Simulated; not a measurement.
AgI: the effect of functional

AgI:

```
CELL_PARAMETERS angstrom
0.00000 3.19276 3.19276
3.19276 0.00000 3.19276
3.19276 3.19276 0.00000
ATOMIC_POSITIONS crystal
I 0.75000 0.75000 0.75000
Ag 0.00000 0.00000 0.00000
```

Measurements of this composition are mostly on another form, of space group No. 229.

The cell isn't the ideal one: volume scaled by 0.96.

Alike in all runs:

* Program: an electronic-structure code
* Task: single point
* Potentials or basis: built-in PAW
* k mesh: 7 × 7 × 7
* Occupations: fermi-dirac, width 0.05 eV
* Spin: no spin polarisation

```tsv
functional	cutoff	gap on the mesh (eV)	pressure (GPa)
LDA	420 eV (not typed: the program's choice for these potentials)	1.06	-0.7
PBE	420 eV (not typed: the program's choice for these potentials)	?	?
PBEsol	420 eV (not typed: the program's choice for these potentials)	1.19	1.1
r2SCAN	500 eV (not typed: the program's choice for these potentials)	1.82	3.3
```

Question: What does the run with functional PBE give?

Answer: gap on the mesh 1.34 eV; pressure 3.9 GPa.

Caveats: odd divisions of the mesh miss points on the zone boundary, where band edges often lie, so the gap on the mesh can be too wide; spin-orbit coupling is left out, which moves the levels of the heavy elements; the PAW data sets come from PBE, with cores solved anew for the run's functional, which leaves a small shift of forces and pressure (some runs).

Wall time of the runs with 2 atoms in the input: PBEsol single point, 6.2 s; PBE single point, 6.6 s; LDA single point, 6.6 s; r2SCAN single point, 8.8 s. They ran on 2 threads of Intel Xeon at 2.5 GHz (Skylake/Cascade Lake). The times give a sense of scale, and aren't a controlled comparison. The hosts were shared with other jobs. The program was a development build.
